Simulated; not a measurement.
**Step by step: LaMg, relaxation of cell and atoms**

Method: DFT, PBE, all-electron LAPW, scalar-relativistic.

Command: `dft run input.yaml --threads 1 --pin off --max-ram 2048MiB --backend cpu --events-out ev --progress --plain --runs-dir out` The run took 16 s on 1 thread of Arm Neoverse V1 (shared host), peak memory 0.27 GiB.

```yaml
crystal:
  lattice:
    - [4.0171770362, 0.0, 0.0]
    - [0.0, 4.0171770362, 0.0]
    - [0.0, 0.0, 4.0171770362]
  atoms:
    - { symbol: La, position: [0.5, 0.5, 0.5] }
    - { symbol: Mg, position: [0.0, 0.0, 0.0] }
kpoints:
  mp_grid: { grid: [8, 8, 8] }
scf:
  occupations: { method: fermi_dirac, width: 0.05 }
hamiltonian:
  xc: pbe
  pseudopotentials: { kind: all_electron, lapw: { basis_error: 0.001 } }
output:
  forces: true
  stress: true
relax:
  f_tol: 0.005
  max_steps: 80
  cell: {}
```

Spin–orbit coupling is left out, though it moves levels of the heavy atoms by tenths of an eV or more.

The geometry is COD entry 9008820, unchecked; take it as a test cell. The listed cell was then made from it by scaling, straining or moving an atom.

Each frame lists the cell vectors (Å), then Cartesian positions (Å); symmetry keeps all forces zero. Free energies count from the first step, -236559.8152 eV.

The walk took 4 evaluations in all; steps that aren't listed are left out.

Step 1: E = 0.0 meV, P = -1.13 GPa

```
cell 4.0172 0.0000 0.0000 0.0000 4.0172 0.0000 0.0000 0.0000 4.0172
La    2.0086    2.0086    2.0086
Mg    0.0000    0.0000    0.0000
```

Step 2: E = -7.8 meV, P = -0.25 GPa

```
cell 3.9796 0.0000 0.0000 0.0000 3.9796 0.0000 0.0000 0.0000 3.9796
La    1.9898    1.9898    1.9898
Mg    0.0000    0.0000    0.0000
```

(1) How does the relaxation end?

Results:

(1) It converges, with a = 3.969 Å, b = 3.969 Å, c = 3.969 Å, α = 90.00°, β = 90.00°, γ = 90.00° (conventional cell, space group Pm-3m). The last solve (on a basis chosen afresh for the final cell, so its energy is not quite comparable) gives E = -8.2 meV, P = 0.01 GPa:
```
cell 3.9694 0.0000 0.0000 0.0000 3.9694 0.0000 0.0000 0.0000 3.9694
La    1.9847    1.9847    1.9847
Mg    0.0000    0.0000    0.0000
```
